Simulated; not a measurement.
**YSc under changes of volume**

One of the cells (28.997 Å³/atom); the others are scaled copies at fixed shape and fractional positions:

```
Y Sc
1.0
     3.52017    0.00000    0.00000
    -1.76008    3.04855    0.00000
     0.00000    0.00000    5.40412
Y Sc
1 1
Direct
  0.00000 0.00000 0.00000
  0.33333 0.66667 0.50000
```

The cell comes from a database or a generator and needn't be the stable form of this composition.

| Item | Value |
| --- | --- |
| Program | unnamed code |
| Functional | PBE |
| Potentials or basis | built-in PAW |
| Cutoff | 420 eV (not typed: the program's choice for these potentials) |
| k mesh | 9 × 9 × 5 |
| Occupations | fermi-dirac, width 0.05 eV |
| Spin | no spin polarisation |

| volume (Å³/atom) | energy over the lowest point (meV/atom) | pressure (GPa) |
| --- | --- | --- |
| 27.257 | 11.17 | 2.6 |
| 27.837 | 3.77 | 1.5 |
| 28.417 | 0.15 | 0.5 |
| 28.997 | 0.00 | -0.4 |
| 29.577 | 3.04 | -1.2 |
| 30.157 | 9.02 | -2.0 |
| 30.737 | ? | ? |

Task: What does the run at 30.737 Å³/atom give?

Result: Energy over the lowest point 17.70 meV/atom; pressure -2.7 GPa.

Worked out: A Birch-Murnaghan fit of order 3 (a polynomial in V^(-2/3)) to the other rows has its minimum at 28.73 Å³/atom with B0 = V·E''(V) = 45 GPa and B' = 3.2 at fixed shape and positions, which overstates the stiffness. It gives 17.70 meV/atom at 30.737 Å³/atom, against the run's 17.70, and -dE/dV = -2.7 GPa, against -2.7.

Energies are extrapolated to zero smearing.

Time and hardware: 7 timed runs behind this (PBE single point; inputs of 2 atoms) needed 1.6 to 2.5 s of wall time each (median 1.8 s), on 2 threads of Intel Xeon at 2.7 GHz. Launch command: `dft run input.yaml --threads 2 --pin off --max-ram 5120MiB --backend cpu --events-out ev --progress --plain --runs-dir out`. The hosts were shared, so the times are rough. The program was a development build.
